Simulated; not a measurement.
Runs of the program on NbIr. It takes space group P4/mmm (No. 123, tetragonal). The conventional cell has a = 2.850 Å, b = 2.850 Å, c = 3.861 Å, α = 90.00°, β = 90.00°, γ = 90.00°. Ir (site symmetry 4/mmm) is surrounded by 8 Nb at 2.79 Å and 4 Ir at 2.85 Å. Nb (site symmetry 4/mmm) has 8 Ir at 2.79 Å and 4 Nb at 2.85 Å as nearest neighbours.

```csv
level,cell,target pressure (GPa),gap on the mesh (eV),pressure (GPa),relaxed volume (Å³/atom)
RPBE,relaxed,-,none,0.0,16.27
PBEsol,relaxed to 30 GPa,30,none,30.0,-
revPBE,relaxed,-,none,0.0,(a)
BLYP,relaxed,-,none,0.0,16.75
PBEsol,relaxed to 20 GPa,20,none,20.0,-
```

Alike in all rows: task relaxation of cell and atoms; potentials or basis built-in PAW; no spin polarisation; k mesh 9 × 9 × 7; cutoff (eV) 420; smearing fermi-dirac 0.05 eV.

Problem. Estimate the missing entries.

Solution. (a) 16.20.

Caveats: the plane-wave basis is chosen anew once the cell has moved, so the energies of steps on either side of that aren't comparable; the PAW data sets come from PBE, with cores solved anew for the run's functional, which leaves a small shift of forces and pressure.

A k mesh can miss the band edges, and the runs leave out spin-orbit coupling on Ir, Nb.

A gap of «none» marks a metal or a gap under the smearing width.

Wall time of the runs with 2 atoms in the input: RPBE cell relaxation, 5.7 s; revPBE cell relaxation, 6 s; BLYP cell relaxation, 6.7 s; PBEsol cell relaxation (2 runs), 6.6 to 6.8 s each. They ran on 2 threads of Arm Neoverse V1. This isn't a like-for-like benchmark. The hosts were shared, so the times are rough. The program was a development build.
